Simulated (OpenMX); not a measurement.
**SiO2 under changes of volume**

One of the cells (15.074 Å³/atom); the others are scaled copies at fixed shape and fractional positions:

```
CELL_PARAMETERS angstrom
8.27706 0.00000 0.00000
0.00000 4.40434 2.48102
0.00000 -4.40434 2.48102
ATOMIC_POSITIONS crystal
Si 0.06267 0.65976 0.33133
Si 0.56267 0.33133 0.65976
Si 0.43733 0.65976 0.33133
Si 0.93733 0.33133 0.65976
O 0.95668 0.96807 0.53467
O 0.50000 0.39658 0.39658
O 0.04332 0.53467 0.96807
O 0.75000 0.42639 0.73877
O 0.45668 0.53467 0.96807
O 0.25000 0.73877 0.42639
O 0.54332 0.96807 0.53467
O 0.00000 0.39658 0.39658
```

The cell comes from a database or a generator and needn't be the stable form of this composition.

```yaml
Program: OpenMX 3.8.5
Functional: PBE
Potentials_or_basis: OpenMX 2013 PBE set, Si7.0-s2p1d1, O6.0-s2p2, fixed grid of 100 × 54 × 54 points
k_mesh: 5 × 7 × 7
Occupations: fermi-dirac, width 0.05 eV
Spin: no spin polarisation
```

```csv
volume (Å³/atom),energy over the lowest point (meV/atom),gap on the mesh (eV),largest force (eV/Å)
14.170,107.93,6.80,1.088
14.471,?,?,?
14.773,43.60,6.48,0.567
15.074,23.10,6.31,0.338
15.376,9.42,6.14,0.124
15.677,1.91,5.96,0.132
15.979,0.00,5.78,0.321
```

Q: What does the run at 14.471 Å³/atom give?

A: Energy over the lowest point 71.62 meV/atom; gap on the mesh 6.65 eV; largest force 0.814 eV/Å.

Worked out: A Birch-Murnaghan fit of order 3 (a polynomial in V^(-2/3)) to the other rows has its minimum at 15.94 Å³/atom with B0 = V·E''(V) = 145 GPa and B' = 4.1 at fixed shape and positions, which overstates the stiffness. It gives 71.66 meV/atom at 14.471 Å³/atom, against the run's 71.62. A parabola through the other rows of the gap, of slope -7.7 eV per unit of ln V (its deformation potential) there, gives 6.64 eV, against the run's 6.65.

Energies are extrapolated to zero smearing.

Caveats: an odd mesh through Γ misses points on the zone boundary, where band edges often lie; the basis of atomic orbitals isn't converged, which shifts pressures, moduli and gaps; forces of over 1 eV/Å show positions far from the minimum, so gaps and moduli don't describe the material at rest (some runs).

Timing: 7 timed runs behind this (PBE single point; inputs of 12 atoms) took 7.4 to 9.7 min of wall time each (median 8.4 min), on one thread of AMD EPYC 7571. Launch command: `openmx SiO2.dat -nt 1 > SiO2.std`. The hosts were shared with other jobs, which can slow a run.
